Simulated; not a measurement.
# TiSe2 (P-3m1): notebook

One crystal, TiSe2, is run at these levels: PBE; tasks: single point, equation of state.

The COD entry that gives the cell may itself be a prediction, so a difference from it is no test against experiment.

All numbers are computed with an electronic-structure code; they aren't measurements. Logs are shortened: lines on timing, memory, paths and dates and some standing lists are left out, and cuts for length are marked.

## (1) Starting point

The structure is trigonal, space group P-3m1 (No. 164). The conventional cell has a = 3.536 Å, b = 3.536 Å, c = 6.004 Å, α = 90.00°, β = 90.00°, γ = 120.00°. Se (site symmetry 3m) is surrounded by 3 Ti at 2.55 Å. Ti (site symmetry -3m) is surrounded by 6 Se at 2.55 Å.

## (2) Single point, PBE, 20.37 Å³/atom (volume scaled by 0.94)

File input.yaml:

```yaml
crystal:
  lattice:
    - [3.4638164804, 0.0, 0.0]
    - [-1.7319082402, 2.9997530661, 0.0]
    - [0.0, 0.0, 5.8814349967]
  atoms:
    - { symbol: Se, position: [0.6666666667, 0.3333333333, 0.7448] }
    - { symbol: Se, position: [0.3333333333, 0.6666666667, 0.2552] }
    - { symbol: Ti, position: [0.0, 0.0, 0.0] }
hamiltonian:
  xc: pbe
  pseudopotentials: { kind: paw }
kpoints:
  mp_grid: { grid: [9, 9, 5] }
scf:
  occupations: { method: fermi_dirac, width: 0.05 }
output:
  forces: true
  stress: true
  eigenvalues: true
```

Potentials or basis: built-in PAW.

Started as:

```bash
> dft run input.yaml --threads 2 --pin off --max-ram 5632MiB --backend cpu --events-out ev --progress --plain --runs-dir out
```

Log:

```text
Warning: RAYON_NUM_THREADS=2 ignored (pool sized by the plan → 2); use --threads N
Engine: dft, aarch64-unknown-linux-gnu
Pseudopotentials: kind: paw
Pseudopotential: Se, paw, valence charge 16, recommended cutoff 420 eV (normal), Se.paw
Pseudopotential: Ti, paw, valence charge 12, recommended cutoff 420 eV (normal), Ti.paw
Functional definition: PBE
  parameter kappa = 0.804
  parameter beta = 0.06672455060314922
  exchange = pbe_x(kappa = kappa, mu = beta*pi^2/3)
  correlation = pbe_c(beta = beta)
Crystal: 3 atoms, lattice volume = 61.112 Å³
Basis set: ecut = 420 eV, 1165 PW (Γ), exchange–correlation on 48×48×80 points (8 copies of the dense FFT grid, shifted against one another)
Bands: 27, of which v1, the nominal top of the filled ones, is band 22 counted from 1 (21 counted from 0)
Symmetry: 12 space group operations
Space group: P-3m1 (ITA 164), of the structure as read, at distance tolerance 3.9e-5 Å
k-points: 50 of 405
Non-local potential: Se, projectors of the file, l = 0: 2, l = 1: 2, l = 2: 3, l = 3: 1
Non-local potential: Ti, projectors of the file, l = 0: 3, l = 1: 2, l = 2: 3, l = 3: 1
PAW form: soft (Blöchl's): semilocal exchange-correlation on the pseudo side does not see the compensation charge
PAW one-centre angular grid: Se, 590 points (default); XC on 64 Gauss nodes
PAW one-centre angular grid: Ti, 590 points (default); XC on 64 Gauss nodes
Initial density: superposition of atomic densities (neutral atoms: chi_scale 0, normalization atom), corrected by the library's trained network
Initial wavefunctions: pseudopotential atomic-orbital guess
Functional: x = pbe(κ = 0.804, μ = 0.2195149727645171), c = pbe(β = 0.06672455060314922)
SCF iter   1: F=—  HF=-13441.072415 eV  |F-HF|=—  |Δ(HF+E_count)|=         —  Δρ=2.41e-3  dr2=7.50e-3  ethr=1.77e-3  ⟨swp⟩=5.6  Hψ=5033  notcnv=0
preconditioner: auto → LDOS  [metal: Δε(μ)=0.066 eV  Ē_g=7.526 eV  σ=0.050 eV  W_gap=0.32  n_scr=22 (ndim 8)  ℏωp=19.0 eV  f_vac=0.025  D(μ)=0.69/eV (n_scr^D=2)  β→1.0]
SCF iter   2: F=—  HF=-13441.075855 eV  |F-HF|=—  |Δ(HF+E_count)|=   3.44e-3  Δρ=4.49e-3  dr2=2.87e-2  ethr=1.70e-5  ⟨swp⟩=2.0  Hψ=2314  notcnv=0
SCF iter   3: F=—  HF=-13441.072673 eV  |F-HF|=—  |Δ(HF+E_count)|=   3.18e-3  Δρ=5.02e-4  dr2=2.38e-4  ethr=1.70e-5  ⟨swp⟩=2.0  Hψ=1898  notcnv=0
SCF iter   4: F=—  HF=-13441.072639 eV  |F-HF|=—  |Δ(HF+E_count)|=   3.37e-5  Δρ=5.70e-5  dr2=1.99e-6  ethr=5.41e-7  ⟨swp⟩=2.5  Hψ=2403  notcnv=0
SCF iter   5: F=—  HF=-13441.072659 eV  |F-HF|=—  |Δ(HF+E_count)|=   2.04e-5  Δρ=2.22e-5  dr2=5.41e-7  ethr=4.53e-9  ⟨swp⟩=2.0  Hψ=2400  notcnv=0
SCF iter   6: F=-13441.072659 eV  HF=-13441.072659 eV  |F-HF|=4.39e-9  |Δ(HF+E_count)|=   1.84e-7  Δρ=2.99e-6  dr2=5.56e-9  ethr=2.27e-10  ⟨swp⟩=2.9  Hψ=5520  notcnv=0
SCF 1 converged in 6 iterations: F = -13441.072659 eV  dr2 = 5.56e-9
SCF converged after 6 iterations
Free energy (F): -13441.072659 eV
Harris-Foulkes:  -13441.072659 eV  (|F-HF|=4.39e-9)
Internal energy: -13441.066838 eV  (E = F + TS)
E sigma→0 (E₀):  -13441.069749 eV
Entropy (-TS):   -0.005821 eV (-1.940 meV/atom)
Fermi energy:    10.597382 eV
--- Per-component energies (eV) ---
  E_band       = -883.661451
  E_kinetic    = 513.419486
  E_local      = -5627.197042  (includes V_loc(G=0)·N_el)
  E_nonlocal   = -1185.209112
  E_hartree    = 2733.942371
  E_xc         = -308.501700
  E_vxc        = -321.811668  (∫ρ·V_xc dr)
  E_paw        = -4868.957019  (= ΣΔE_a)
  E_vpaw       = 269.254776  (= ΣTr[D̂ρ^β])
  E_aug_tail   = -0.001056  (compensation charges beyond the density's cutoff)
  E_ewald      = -4698.562766
  E_smearing   = -0.005821  (= −TS)
  E_closure    = 0.000000  (closes the sum)
  Σ components = -13441.072659   (vs F -13441.072659, Δ=0.00e0)
--- Forces (eV/Å), atoms counted from 1 ---
  atom   1  Se     0.00000000    -0.00000000    -0.74385118
  atom   2  Se    -0.00000000     0.00000000     0.74385118
  atom   3  Ti    -0.00000000     0.00000000     0.00000000
  max |Σ_I F_I| component: 1.16e-18 eV/Å
--- Stress (GPa, compression-positive) ---
        6.987625      -0.000000      -0.000000
        0.000000       6.987625      -0.000000
       -0.000000      -0.000000       8.354929
  P = ⅓ Tr σ = 7.4434 GPa (74.434 kbar)
--- Band table (eV; the first three rows and the last of 50) ---
  k-point 0: bands = ["-46.8174", "-36.7665", "-36.7665", "-36.7662", "-36.7662", "-36.7572", "-36.7572", "-36.7565", "-36.7565", "-36.7524", "-36.7518", "-23.0804", "-23.0498", "-23.0498", "-3.7070", "-2.0814", "4.9084", "8.1579", "8.1579", "10.8703", "11.0964", "11.0964", "11.1938", "11.1938", "11.2838", "14.2064", "14.2064"]
  k-point 1: bands = ["-46.8174", "-36.7667", "-36.7667", "-36.7660", "-36.7660", "-36.7572", "-36.7572", "-36.7565", "-36.7565", "-36.7524", "-36.7519", "-23.0805", "-23.0498", "-23.0498", "-3.6017", "-2.2675", "5.3198", "8.1777", "8.1777", "9.7560", "11.0785", "11.0785", "11.1176", "11.1176", "11.7734", "14.3383", "14.3383"]
  k-point 2: bands = ["-46.8174", "-36.7669", "-36.7669", "-36.7658", "-36.7658", "-36.7571", "-36.7571", "-36.7566", "-36.7566", "-36.7522", "-36.7520", "-23.0805", "-23.0498", "-23.0498", "-3.3404", "-2.6508", "6.3281", "8.2112", "8.2112", "8.2566", "10.9698", "10.9698", "11.0821", "11.0821", "11.9796", "14.5497", "14.5497"]
  k-point 49: bands = ["-46.8064", "-36.7661", "-36.7654", "-36.7654", "-36.7640", "-36.7571", "-36.7571", "-36.7568", "-36.7565", "-36.7507", "-36.7507", "-23.1310", "-23.1310", "-23.0490", "-1.7242", "-1.7242", "6.0607", "6.0607", "6.5185", "7.4012", "8.3914", "8.3914", "11.8192", "12.0039", "12.0039", "14.2060", "14.2060"]
```

Run time: 1.7 s. Hardware: 2 threads of Arm Neoverse V2, shared host; peak memory 0.37 GiB.

What came out:

* Free energy: -13441.0727 eV
* Pressure: 7.4 GPa
* Largest force: 0.744 eV/Å
* Band gap on the k mesh: none (metal or under the smearing width)

Caveat: this functional lacks dispersion, which binds the layers, so the pressure and a relaxed spacing across them are unreliable.

## (3) Single point, PBE, 20.80 Å³/atom (volume scaled by 0.96)

input.yaml, as its differences from that of step 2:

```diff
@@ -2,5 +2,5 @@
   lattice:
-    - [3.4638164804, 0.0, 0.0]
-    - [-1.7319082402, 2.9997530661, 0.0]
-    - [0.0, 0.0, 5.8814349967]
+    - [3.4882103579, 0.0, 0.0]
+    - [-1.744105179, 3.0208787837, 0.0]
+    - [0.0, 0.0, 5.9228549177]
   atoms:
```

Potentials or basis: built-in PAW.

Started as:

```bash
> dft run input.yaml --threads 2 --pin off --max-ram 5632MiB --backend cpu --events-out ev --progress --plain --runs-dir out
```

Wall time 1.7 s (2 threads of Arm Neoverse V2, shared host); peak memory 0.37 GiB.

Results (log left out):

* Free energy: -13441.1240 eV
* Pressure: 5.2 GPa
* Largest force: 0.503 eV/Å
* Band gap on the k mesh: none (metal or under the smearing width)

Caveat: this functional lacks dispersion, which binds the layers, so the pressure and a relaxed spacing across them are unreliable.

## (4) Single point, PBE, 21.24 Å³/atom (volume scaled by 0.98)

input.yaml, as its differences from that of step 3:

```diff
@@ -2,5 +2,5 @@
   lattice:
-    - [3.4882103579, 0.0, 0.0]
-    - [-1.744105179, 3.0208787837, 0.0]
-    - [0.0, 0.0, 5.9228549177]
+    - [3.5122677413, 0.0, 0.0]
+    - [-1.7561338707, 3.0417130889, 0.0]
+    - [0.0, 0.0, 5.9637034838]
   atoms:
```

Started as:

```bash
> dft run input.yaml --threads 2 --pin off --max-ram 5632MiB --backend cpu --events-out ev --progress --plain --runs-dir out
```

Wall time 1.6 s (2 threads of Arm Neoverse V2, shared host); peak memory 0.37 GiB.

It converged, with:

```yaml
Free_energy: -13441.1583 eV
Pressure: 3.3 GPa
Largest_force: 0.280 eV/Å
Band_gap_on_the_k_mesh: none (metal or under the smearing width)
```

Caveat: this functional lacks dispersion, which binds the layers, so the pressure and a relaxed spacing across them are unreliable.

## (5) Single point, PBE, 21.67 Å³/atom

input.yaml, as its differences from that of step 4:

```diff
@@ -2,5 +2,5 @@
   lattice:
-    - [3.5122677413, 0.0, 0.0]
-    - [-1.7561338707, 3.0417130889, 0.0]
-    - [0.0, 0.0, 5.9637034838]
+    - [3.536, 0.0, 0.0]
+    - [-1.768, 3.0622658278, 0.0]
+    - [0.0, 0.0, 6.004]
   atoms:
@@ -20 +20,5 @@
   eigenvalues: true
+  write_density: true
+  write_potential: true
+  elf: true
+  volumetric_format: npy
```

Started as:

```bash
> dft run input.yaml --threads 2 --pin off --max-ram 5632MiB --backend cpu --events-out ev --progress --plain --runs-dir out
```

It took 2.6 s on 2 threads of Arm Neoverse V2, shared host; peak memory 0.38 GiB.

Results (log left out):

```
Free energy            : -13441.1773 eV
Pressure               : 1.5 GPa
Largest force          : 0.072 eV/Å
Band gap on the k mesh : none (metal or under the smearing width)
```

Caveat: this functional lacks dispersion, which binds the layers, so the pressure and a relaxed spacing across them are unreliable.

## (6) Single point, PBE, 22.10 Å³/atom (volume scaled by 1.02)

input.yaml, as its differences from that of step 5:

```diff
@@ -2,5 +2,5 @@
   lattice:
-    - [3.536, 0.0, 0.0]
-    - [-1.768, 3.0622658278, 0.0]
-    - [0.0, 0.0, 6.004]
+    - [3.559417901, 0.0, 0.0]
+    - [-1.7797089505, 3.082546325, 0.0]
+    - [0.0, 0.0, 6.0437627482]
   atoms:
@@ -20,5 +20 @@
   eigenvalues: true
-  write_density: true
-  write_potential: true
-  elf: true
-  volumetric_format: npy
```

Potentials or basis: built-in PAW.

Started as:

```bash
> dft run input.yaml --threads 2 --pin off --max-ram 5632MiB --backend cpu --events-out ev --progress --plain --runs-dir out
```

Run time: 2 s. Hardware: 2 threads of Arm Neoverse V2, shared host; peak memory 0.38 GiB.

The run converged. Its results:

```yaml
Free_energy: -13441.1823 eV
Pressure: -0.2 GPa
Largest_force: 0.122 eV/Å
Band_gap_on_the_k_mesh: none (metal or under the smearing width)
```

Caveat: this functional lacks dispersion, which binds the layers, so the pressure and a relaxed spacing across them are unreliable.

## (7) Single point, PBE, 22.54 Å³/atom (volume scaled by 1.04)

input.yaml, as its differences from that of step 6:

```diff
@@ -2,5 +2,5 @@
   lattice:
-    - [3.559417901, 0.0, 0.0]
-    - [-1.7797089505, 3.082546325, 0.0]
-    - [0.0, 0.0, 6.0437627482]
+    - [3.5825316519, 0.0, 0.0]
+    - [-1.791265826, 3.1025634204, 0.0]
+    - [0.0, 0.0, 6.0830090605]
   atoms:
@@ -20 +20,5 @@
   eigenvalues: true
+  write_density: true
+  write_potential: true
+  elf: true
+  volumetric_format: npy
```

Started as:

```bash
> dft run input.yaml --threads 2 --pin off --max-ram 5632MiB --backend cpu --events-out ev --progress --plain --runs-dir out
```

It took 2.8 s on 2 threads of Arm Neoverse V2, shared host; peak memory 0.39 GiB.

It converged, with:

```
Free energy            : -13441.1749 eV
Pressure               : -1.6 GPa
Largest force          : 0.302 eV/Å
Band gap on the k mesh : none (metal or under the smearing width)
```

Caveat: this functional lacks dispersion, which binds the layers, so the pressure and a relaxed spacing across them are unreliable.

## (8) Single point, PBE, 22.97 Å³/atom (volume scaled by 1.06)

input.yaml, as its differences from that of step 7:

```diff
@@ -2,5 +2,5 @@
   lattice:
-    - [3.5825316519, 0.0, 0.0]
-    - [-1.791265826, 3.1025634204, 0.0]
-    - [0.0, 0.0, 6.0830090605]
+    - [3.6053509401, 0.0, 0.0]
+    - [-1.80267547, 3.1223255037, 0.0]
+    - [0.0, 0.0, 6.1217553858]
   atoms:
```

Started as:

```bash
> dft run input.yaml --threads 2 --pin off --max-ram 5632MiB --backend cpu --events-out ev --progress --plain --runs-dir out
```

Wall time 2.9 s (2 threads of Arm Neoverse V2, shared host); peak memory 0.39 GiB.

It converged, with:

```yaml
Free_energy: -13441.1562 eV
Pressure: -3.0 GPa
Largest_force: 0.470 eV/Å
Band_gap_on_the_k_mesh: none (metal or under the smearing width)
```

Caveat: this functional lacks dispersion, which binds the layers, so the pressure and a relaxed spacing across them are unreliable.

## (9) Equation of state, PBE

Potentials or basis: built-in PAW.

No new run: the results of the series are fitted here.

Results:

```yaml
Equilibrium_volume: 22.06 Å³/atom
Bulk_modulus_at_fixed_shape_and_positions: 79 GPa
Pressure_derivative_of_the_bulk_modulus: 4.1
```

Energy against volume, from the lowest point:
```
volume (Å³/atom)  energy (meV/atom)
          20.371              36.56
          20.804              19.46
          21.237               8.02
          21.671               1.70
          22.104               0.00
          22.538               2.48
          22.971               8.73
```

Caveat: the cell was scaled at fixed shape and fractional positions, which overstates the stiffness of a crystal with free parameters, most of all of layers and chains; this functional lacks dispersion, which binds the layers, so the pressure and a relaxed spacing across them are unreliable.
